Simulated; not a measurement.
# HfSeS under strains and displacements

Computed with an electronic-structure code, DFT PBEsol, scalar-relativistic, plane waves, PAW.

Plane waves to 420 eV, a k mesh through Γ of 9×9×6 on the computed 3-atom cell and Gaussian smearing (0.02 eV); no spin polarisation.

Reference cell:

```
CELL_PARAMETERS angstrom
3.70204 0.00000 0.00000
-1.85102 3.20606 0.00000
0.00000 0.00000 6.28316
ATOMIC_POSITIONS crystal
Hf 0.66667 0.33333 0.98812
Se 0.00000 0.00000 0.24248
S 0.33333 0.66667 0.76939
```

Each variant moves atoms of this cell by the vectors given, if any (Å), and then applies a symmetric strain (tensor components, Cartesian axes). The reference cell isn't relaxed at this level. Energies are per atom at zero smearing, counted from the lowest variant. Pressure is positive in compression.

1. strain (xx yy zz yz xz xy, %) 0.80 1.23 -1.28 -1.16 -2.00 -0.37; moves: Hf1 (0.243, 0.140, 0.116); Se2 (-0.081, -0.047, 0.092); S3 (-0.162, -0.093, -0.208)
2. strain (xx yy zz yz xz xy, %) -1.45 -2.29 -1.40 -0.58 -1.00 0.73; moves: Hf1 (-0.055, -0.032, -0.013); Se2 (-0.218, -0.126, 0.108); S3 (0.273, 0.158, -0.094)
3. strain (xx yy zz yz xz xy, %) 4.74 4.74 1.74 0.00 0.00 0.00; moves: Hf1 (0.000, 0.000, -0.207); Se2 (0.000, 0.000, 0.061); S3 (0.000, 0.000, 0.145)

```csv
result,ΔE (meV/atom),P (GPa),largest force (eV/Å),gap on mesh (eV)
A,18.7,-4.32,2.59,1.35
B,0.0,1.67,1.68,0.24
C,78.7,-6.12,3.35,0.61
```

(1) Which variant gave which result?

Spin-orbit coupling is left out, which matters for the bands of heavy elements. An odd mesh misses points on the zone edge, so a gap read on it can be too wide. Each cell of HfSeS holds layers, and where no dispersion correction was added their binding is poorly described.

## Answers

(1) A is 1, B is 2, C is 3. The pressure falls as the cell grows: from the smallest volume to the largest the variants are 2, 1, 3.

Run times: 3 timed runs behind this (PBEsol single point; inputs of 3 atoms) needed 17 to 58 s of wall time each, on one thread (processor not recorded). Launch command: `dft run input.yaml --threads 1 --pin off --max-ram 1331MiB --backend cpu --events-out ev --progress --plain --runs-dir out`. The program was a development build.
